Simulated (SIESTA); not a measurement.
Na2Te under changes of volume

One of the cells (32.605 Å³/atom); the others are scaled copies at fixed shape and fractional positions:

```
CELL_PARAMETERS angstrom
0.00000 3.65700 3.65700
3.65700 0.00000 3.65700
3.65700 3.65700 0.00000
ATOMIC_POSITIONS crystal
Te 0.00000 0.00000 0.00000
Na 0.75000 0.75000 0.75000
Na 0.25000 0.25000 0.25000
```

```yaml
Program: SIESTA 5.4.2
Functional: PBEsol
Potentials_or_basis: PseudoDojo 0.4 standard (PBEsol files)
Basis: DZP (energy shift 0.003 Ry; two zetas on semicore shells)
Grid_cutoff: 800 Ry
Energy_shift: 0.003 Ry
k_mesh: 6 × 6 × 6
Occupations: fermi-dirac, width 0.05 eV
Spin: no spin polarisation
```

```tsv
volume (Å³/atom)	energy over the lowest point (meV/atom)	pressure (GPa)	gap on the mesh (eV)
30.649	5.28	1.1	2.17
31.301	1.68	0.7	2.12
31.953	0.00	0.2	2.06
32.605	?	?	?
33.257	2.39	-0.6	1.96
33.909	5.45	-0.9	1.91
34.561	9.90	-1.2	1.86
```

Q: What does the run at 32.605 Å³/atom give?

A: Energy over the lowest point 0.17 meV/atom; pressure -0.2 GPa; gap on the mesh 2.01 eV.

Worked out: A Birch-Murnaghan fit of order 3 (a polynomial in V^(-2/3)) to the other rows has its minimum at 32.15 Å³/atom with B0 = V·E''(V) = 21 GPa and B' = 6.9. It gives 0.41 meV/atom at 32.605 Å³/atom, against the run's 0.17, and -dE/dV = -0.3 GPa, against -0.2. A straight line through the other rows of the gap, of slope -2.59 eV per unit of ln V (its deformation potential), gives 2.01 eV, against the run's 2.01.

Energies are extrapolated to zero smearing.

Caveats: spin-orbit coupling is left out, which moves the levels of the heavy elements; the basis of atomic orbitals isn't converged, which shifts pressures, moduli and gaps.

A mesh can miss the band edges.

Run times: 7 timed runs behind this (PBEsol single point; inputs of 3 atoms) took 29 to 37 s of wall time each (median 31 s), on one thread of Intel Xeon 6975P-C (Granite Rapids). Launch command of the longest: `siesta Na2Te.fdf > Na2Te.out 2>&1`. The hosts were shared with other jobs, which can slow a run.
